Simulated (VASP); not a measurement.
TiAs:

```
Ti As
1.0
     3.65000    0.00000    0.00000
    -1.82500    3.16099    0.00000
     0.00000    0.00000   12.30000
Ti As
4 4
Cartesian
  0.0000 2.1073 1.5375
  1.8250 1.0537 7.6875
  0.0000 2.1073 4.6125
  1.8250 1.0537 10.7625
  0.0000 0.0000 0.0000
  0.0000 0.0000 6.1500
  0.0000 2.1073 9.2250
  1.8250 1.0537 3.0750
```

| Quantity | Value |
| --- | --- |
| Program | VASP 6.6.1 |
| Task | relaxation of cell and atoms |
| Functional | PBEsol |
| Potentials or basis | VASP PAW PBE potentials, release 64 (Ti_sv, As) |
| Cutoff | 600 eV |
| k mesh | 12 × 12 × 3 |
| Occupations | methfessel-paxton, width 0.1 eV |
| Spin | no spin polarisation |

At the start: pressure -5.7 GPa; volume 17.74 Å³/atom.

Where does the relaxation end?

Over 9 steps the energy falls by 45.1 meV/atom and the volume is 16.81 Å³/atom (-5.3 %); space group P6_3/mmc (No. 194, to 0.05 Å).

The path:
```tsv
step	energy change (eV)	largest force (eV/Å)	pressure (GPa)	volume (Å³)
1	0.0000	0.9052	-5.69	141.91
2	-0.1928	0.7987	5.63	129.37
3	-0.2321	0.8687	1.95	132.80
4	-0.3482	0.1715	1.42	132.98
5	-0.3524	0.0099	1.39	133.02
6	-0.3542	0.0521	-1.25	135.75
7	-0.3591	0.0326	-0.06	134.48
8	-0.3601	0.0183	-0.04	134.47
9	-0.3605	0.0039	0.00	134.45
```

Final structure:
```yaml
crystal:
  lattice:
    - [3.59978, 0.00000, 0.00000]
    - [-1.79989, 3.11750, 0.00000]
    - [0.00000, 0.00000, 11.98102]
  atoms:
    - { symbol: Ti, position: [0.33333, 0.66667, 0.11713] }
    - { symbol: Ti, position: [0.66667, 0.33333, 0.61713] }
    - { symbol: Ti, position: [0.33333, 0.66667, 0.38287] }
    - { symbol: Ti, position: [0.66667, 0.33333, 0.88287] }
    - { symbol: As, position: [0.00000, 0.00000, 0.00000] }
    - { symbol: As, position: [0.00000, 0.00000, 0.50000] }
    - { symbol: As, position: [0.33333, 0.66667, 0.75000] }
    - { symbol: As, position: [0.66667, 0.33333, 0.25000] }
```

Caveat: the PAW data sets were made with another functional, which shifts forces and pressure a little.

Run time: the PBEsol cell relaxation behind this (8 atoms in its input) took 9.8 min of wall time on 2 MPI ranks of Intel Xeon 6975P-C (Granite Rapids). Launch command: `mpirun -np 2 vasp_std > vasp.out`. The host was shared with other jobs.
